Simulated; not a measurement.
Compressing BeCo

Theory: DFT r2SCAN, scalar-relativistic, plane waves, PAW. Settings: 500 eV cutoff, 16×16×16 k-mesh, Gaussian smearing of 0.10 eV, collinear spin.

Starting point, cell and atoms relaxed:

```
Be Co
1.0
     2.57286    0.00000    0.00000
     0.00000    2.57286    0.00000
     0.00000    0.00000    2.57286
Be Co
1 1
Direct
  0.00000 0.00000 0.00000
  0.50000 0.50000 0.50000
```

Cell and atoms are relaxed at each pressure within the symmetry of the start, at zero temperature, so transitions that lower the symmetry aren't seen. The k-mesh given is that at zero pressure and may differ at others. a, b and c are the lengths of the cell vectors above. ΔH is E + PV over the energy at zero pressure.

With moments and this functional the run may sit in a state above the lowest one.

| P (GPa) | V (Å³/atom) | V/V0 | a (Å) | b (Å) | c (Å) | ΔH (eV/atom) | moment (μB/cell) |
| --- | --- | --- | --- | --- | --- | --- | --- |
| -1 | 8.56 | 1.005 | 2.577 | 2.577 | 2.577 | -0.053 | 0.46 |
| 0 | 8.52 | 1.000 | 2.573 | 2.573 | 2.573 | 0.000 | 0.45 |
| 1 | 8.47 | 0.995 | 2.569 | 2.569 | 2.569 | 0.053 | 0.45 |
| 4 | 8.36 | 0.982 | 2.557 | 2.557 | 2.557 | 0.211 | 0.44 |
| 12 | 8.09 | 0.950 | 2.529 | 2.529 | 2.529 | 0.621 | 0.41 |
| 25 | 7.73 | 0.907 | 2.491 | 2.491 | 2.491 | 1.262 | 0.38 |
| 50 | 7.20 | 0.845 | 2.433 | 2.433 | 2.433 | 2.425 | 0.30 |
| 90 | 6.61 | 0.776 | 2.365 | 2.365 | 2.365 | 4.144 | 0.27 |

Timing: 8 of the runs behind this (inputs of 2 atoms) took 39 to 88 s of wall time each (median 60 s), on one thread of Arm Neoverse V2 or Intel Xeon at 2.7 GHz. For example: r2SCAN cell relaxation, 88 s. Launch command: `dft run input.yaml --threads 1 --pin off --max-ram 2560MiB --backend cpu --events-out ev --progress --plain --runs-dir out`. The hosts were shared, and the program was a development build.
